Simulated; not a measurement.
**SiO2: the cell at several levels of theory**

Cell and atoms of SiO2 (database structure) are relaxed in turn with PBE, r2SCAN and PBEsol.

The runs shown are made with an electronic-structure code. PAW datasets, plane waves, zero pressure. (Simulation; spin polarisation is off.)

### Step 1. The cell

The symmetry is Ama2 (No. 40, orthorhombic); conventional cell a = 8.277 Å, b = 8.809 Å, c = 4.962 Å, 15.07 Å³ an atom. Around Si lie 4 O at 1.61 Å; around O lie 2 Si at 1.61 Å.

Structure file:

```xyz
12
Lattice="8.2771 0.0000 0.0000 0.0000 4.4043 2.4810 0.0000 -4.4043 2.4810" Properties=species:S:1:pos:R:3 pbc="T T T"
Si    7.7583    1.4465    2.5031
Si    3.6198   -1.4465    2.5031
Si    4.6573    1.4465    2.5031
Si    0.5187   -1.4465    2.5031
O     0.0000    0.0000    2.9942
O     4.4971   -1.9088    1.2337
O     2.0693   -1.3758    2.0713
O     3.7800    1.9088    1.2337
O     6.2078    1.3758    2.0713
O     0.3586    1.9088    1.2337
O     4.1385    0.0000    2.9942
O     7.9185   -1.9088    1.2337
```

### Step 2. PBE: cell and atoms

input.yaml reads:

```yaml
crystal:
  lattice:
    - [8.27706003, 0.0, 0.0]
    - [0.0, 4.40433797, 2.4810154021]
    - [0.0, -4.40433797, 2.4810154021]
  atoms:
    - { symbol: Si, position: [0.93732906, 0.66867348, 0.34023657] }
    - { symbol: Si, position: [0.43732906, 0.34023657, 0.66867348] }
    - { symbol: Si, position: [0.56267094, 0.66867348, 0.34023657] }
    - { symbol: Si, position: [0.06267094, 0.34023657, 0.66867348] }
    - { symbol: O, position: [0.0, 0.60341678, 0.60341678] }
    - { symbol: O, position: [0.54331973, 0.03192788, 0.46532553] }
    - { symbol: O, position: [0.25, 0.26123199, 0.57361252] }
    - { symbol: O, position: [0.45668027, 0.46532553, 0.03192788] }
    - { symbol: O, position: [0.75, 0.57361252, 0.26123199] }
    - { symbol: O, position: [0.04331973, 0.46532553, 0.03192788] }
    - { symbol: O, position: [0.5, 0.60341678, 0.60341678] }
    - { symbol: O, position: [0.95668027, 0.03192788, 0.46532553] }
kpoints:
  mp_grid: { grid: [4, 6, 6] }
hamiltonian:
  xc: pbe
scf:
  occupations: { method: fermi_dirac, width: 0.02 }
relax:
  f_tol: 0.005
  cell: {}
```

The runs that follow: r2SCAN: cell and atoms; Relaxing with PBEsol.

Q: Predict the outcome of this session. Wanted: for each run, a; b; c; volume; space group; SCF geometries.

**Answer**, as computed:

```
 level  a (Å)  b (Å)  c (Å)  volume (Å³/atom)  space group  SCF geometries
   PBE  8.393  8.892  5.054            15.714         Ama2              10
r2SCAN  8.296  8.790  4.977            15.121         Ama2               6
PBEsol  8.335  8.837  5.013            15.386         Ama2               7
```

In words: From the start to the first minimum the volume moved by +4.2 %. The volume runs from r2SCAN (least) to PBE (most), a spread of 3.9 %, or 1.3 % in length if all axes shared it alike.

Wall time of the runs with 12 atoms in the input: PBEsol relaxation, 4.6 s; r2SCAN relaxation, 6.1 s; PBE relaxation, 11 s. They ran on one NVIDIA H100 GPU, with 2 threads of AMD EPYC 7R13 (Zen 3). Each time covers all that its run computed. The hosts were shared, and the program was a development build.
